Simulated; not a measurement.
## LuCuS₂, space group P3m1: a Berry-phase polarisation, step by step

With the Python package of the program (0.2.0).

Notebook, run cell by cell (the value of a cell's last expression is shown):

In [1]:
```python
import dft as az
import numpy as np
from pymatgen.core import Lattice, Structure
from pymatgen.io.ase import AseAtomsAdaptor
```

In [2]:
```python
SETTINGS = {
    "functional": "LDA",
    "ecut": 260,
    "kgrid": (3, 3, 2),
    "tolerance": 1e-05,
    "filling": "fixed",
}

pmg_structure = Structure(
    Lattice([(3.829952, 0.0, 0.0), (-1.914976, 3.316836, 0.0), (0.0, 0.0, 6.065806)]),
    ["Lu", "Cu", "S", "S"],
    [
        (1 / 3, 2 / 3, 0.002866),
        (2 / 3, 1 / 3, 0.397677),
        (2 / 3, 1 / 3, 0.77343),
        (0.0, 0.0, 0.269028),
    ],
)
lucus2 = az.Crystal.from_ase(AseAtomsAdaptor.get_atoms(pmg_structure))
```

In [3]:
```python
lucus2.resolved().sites[-1]
```
Out [3]:
```text
Site(symbol='S', position=(0.0, 0.0, 0.269028), moment=None, axis=None, held=None, saved=None)
```

In [4]:
```python
def berry(structure):
    return (
        structure.calculation()
        .functional(SETTINGS["functional"])
        .basis(SETTINGS["ecut"])
        .accuracy("medium")
        .kpoints(*SETTINGS["kgrid"], shift=0.5)
        .scf(tolerance=SETTINGS["tolerance"], algorithm="direct_min")
        .occupations(SETTINGS["filling"])
        .polarization()
        .run()
        .polarization()
    )
```

In [5]:
```python
vectors = np.array(lucus2.lattice.vectors)
shifted = lucus2.move(1, to=np.array(lucus2.sites[1].position) + 0.03 * np.linalg.inv(vectors)[0])
before, after = berry(lucus2), berry(shifted)
for label, p in (("as typed", before), ("shifted", after)):
    print(label, "reduced polarisation:", [round(axis.reduced, 4) for axis in p.axes], "modulo", p.modulus)
# take the change on the nearest branch, then turn it into a dipole per cell
change = np.array([b.reduced - a.reduced for a, b in zip(before.axes, after.axes)])
change -= before.modulus * np.round(change / before.modulus)
dipole = change @ vectors
print("dipole change (e A):", np.round(dipole, 4) + 0.0)
print("column of the Born charge of", lucus2.sites[1].symbol, "for a shift along x:", np.round(dipole / 0.03, 2) + 0.0)
```
```text
DeckWarning: basis.ecutwfc = 260 eV is below the records' recommended 420 eV, and the density's cutoff is lower with it unless basis.ecutrho_ratio is high enough to keep the records' density cutoff: compare with a run at a higher cutoff
DeckWarning: crystal.symmetry: narrowed to the stabiliser of the k-point mesh — unitary ops 6 → 2; excluded 4 operations that carry a point of the 3×3×2 mesh (shift [0.5, 0.5, 0.5]) off the mesh (the [...]
as typed reduced polarisation: [24.3348, 25.6652, 14.3337] modulo 1
shifted reduced polarisation: [24.3407, 25.6652, 14.3337] modulo 1
dipole change (e A): [0.0225 0.0001 0.    ]
column of the Born charge of Cu for a shift along x: [0.75 0.   0.  ]
```

Notes:
- These settings explore the input space; cutoff and mesh may be short of convergence.
- The cutoff lies under the one recommended for these potentials.
- Spin is left out of this run.
- The k-point mesh is coarse, and energy and stress weren't tested for convergence.
- This cell is a computed structure, which may not be the phase found in nature.
- Warnings are shown shortened and without file and line.
- Polarisation is defined up to a quantum, so only the change along a continuous path has meaning.
- The whole script took 15 s on 1 thread of Arm Neoverse V2, with other jobs on the host, peak memory 0.45 GiB.

(Lines on the test bed's own set-up are left out of the output.)
